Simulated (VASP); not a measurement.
The system is ScF3.

```
CELL_PARAMETERS angstrom
4.01245 0.00000 0.00000
0.00000 4.01245 0.00000
0.00000 0.00000 4.01245
ATOMIC_POSITIONS crystal
Sc 0.00000 0.00000 0.00000
F 0.00000 0.00000 0.50000
F 0.00000 0.50000 0.00000
F 0.50000 0.00000 0.00000
```

* Program: VASP 6.6.1
* Task: relaxation of cell and atoms
* Functional: PBE
* Potentials or basis: VASP PAW PBE potentials, release 64 (Sc_sv, F_h)
* Cutoff: 980 eV
* k mesh: 7 × 7 × 7
* Occupations: fermi-dirac, width 0.05 eV
* Spin: no spin polarisation

At the start: pressure 4.3 GPa; volume 16.15 Å³/atom.

Q: Where does the relaxation end?

A: Over 3 steps the energy falls by 9.2 meV/atom and the volume is 16.86 Å³/atom (+4.4 %); space group Pm-3m (No. 221, to 0.05 Å).

The path:
```tsv
step	energy change (eV)	largest force (eV/Å)	pressure (GPa)	volume (Å³)
1	0.0000	0.0000	4.31	64.60
2	-0.0296	0.0000	-1.73	68.74
3	-0.0369	0.0000	-0.04	67.43
```

Final structure:
```
CELL_PARAMETERS angstrom
4.07021 0.00000 0.00000
0.00000 4.07021 0.00000
0.00000 0.00000 4.07021
ATOMIC_POSITIONS crystal
Sc 0.00000 0.00000 0.00000
F 0.00000 0.00000 0.50000
F 0.00000 0.50000 0.00000
F 0.50000 0.00000 0.00000
```

The PBE cell relaxation behind this (4 atoms in its input) needed 92 s of wall time on one MPI rank of Intel Xeon 6975P-C (Granite Rapids). Command: `mpirun -np 1 vasp_std > vasp.out`. The host was shared with other jobs, which can slow a run.
